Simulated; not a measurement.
## Notes on Na2SiO3

```
CELL_PARAMETERS angstrom
0.00000 5.99379 0.00000
5.19229 -2.99689 0.00000
0.00000 0.00000 -4.78906
ATOMIC_POSITIONS crystal
Si 0.16600 0.00000 0.43700
Si 0.83400 0.00000 0.93700
O 0.41600 0.26000 0.50000
O 0.58400 0.74000 0.00000
O 0.15600 0.74000 0.50000
O 0.84400 0.26000 0.00000
Na 0.50500 0.33200 0.00000
Na 0.49500 0.66800 0.50000
Na 0.17300 0.66800 0.00000
Na 0.82700 0.33200 0.50000
O 0.07700 0.00000 0.10500
O 0.92300 0.00000 0.60500
```

Method: PBE, no spin polarisation; PAW, plane waves to 420 eV, 5×5×6 Γ-centred mesh, fermi-dirac occupations (width 0.1 eV), atoms fixed.

Question: Which atom feels the largest force, and which way?

Answer: The largest is on Si1 (and as large on other atoms): 2.28 eV/Å, components (0.00, -2.27, 0.11). It makes 118° with the line to a nearest neighbour, O3 at 1.56 Å.

Question: Is it stable against the elements?

Answer: -2.30 eV an atom against the elements' usual phases (free molecules for gases, crystals otherwise, with no correction for O₂ or N₂), so it is bound against them; other compounds may still compete. Relaxing would lower it.

Question: What is the band gap?

Answer: The gap is 4.24 eV, indirect (the least direct gap found is 4.57 eV).

Question: What does the stress say?

Answer: The pressure is 9.5 GPa (compression positive), so with the atoms held at these fractions the cell would first expand; the forces are large, so a full relaxation may end otherwise. The principal stresses 5.3, 9.4, 13.9 GPa differ, so its shape would change too.

Question: What is the character of the valence top and the conduction bottom?

Answer: Within 0.7 eV of the edges, the states project mainly on O p (98 %) below the gap and on Na s (63 %) and O s (25 %) above it.

Question: Give the Bader charges.

Answer: Bader charges in e: Na +0.86, Si +3.26, O -1.69 to -1.64. In the mean Si gives up most and O takes most.

Origin: a database entry at a rescaled volume. Caveats: forces this large suggest misplaced atoms in the database entry; atoms or cell far from equilibrium.

The run behind this (12 atoms in its input) needed 1.9 min on one thread (processor not recorded). The program was a development build.
